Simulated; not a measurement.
## CoO: the effect of functional

The system is CoO.

```
Co O
1.0
     1.63364    0.94318    2.61681
    -1.63364    0.94318    2.61681
     0.00000   -1.88637    2.61681
Co O
1 1
Direct
  0.99898 0.99898 0.99898
  0.75102 0.75102 0.75102
```

Measurements of this composition are mostly on another form, of space group No. 225.

The cell isn't the ideal one: volume scaled by 1.06.

Alike in all runs:

- Program: an electronic-structure code
- Task: single point
- Potentials or basis: all-electron LAPW, scalar-relativistic
- Cutoff: 437 eV (chosen from the basis error)
- Basis error allowed: 0.001 eV/atom
- k mesh: 10 × 10 × 10
- Occupations: fermi-dirac, width 0.05 eV
- Spin: collinear spin, ferromagnetic start
- Starting moments: [2.0, 0.0] μB

```csv
functional,gap on the mesh (eV),pressure (GPa),moment (μB)
LDA,none,-20.2,2.88
PBEsol,?,?,?
r2SCAN,0.34,-4.0,3.00
```

Task: What does the run with functional PBEsol give?

Result: gap on the mesh none; pressure -13.6 GPa; moment 2.93 μB.

Caveats: a cell with one magnetic atom can't hold antiferromagnetic order, which such compounds often take; semilocal functionals often make such compounds metallic where correlation or magnetic order opens a gap, which also shifts bond lengths (some runs).

A k mesh can miss the band edges.

A gap of «none» marks a metal or a gap under the smearing width.

Wall-clock times with 2 atoms in the input: LDA single point, 37 s on 2 threads of Arm Neoverse V2; PBEsol single point, 57 s on 2 threads of Arm Neoverse V1; r2SCAN single point, 69 s on 2 threads of Arm Neoverse V2. This isn't a like-for-like benchmark. The hosts were shared, so the times are rough. The program was a development build.
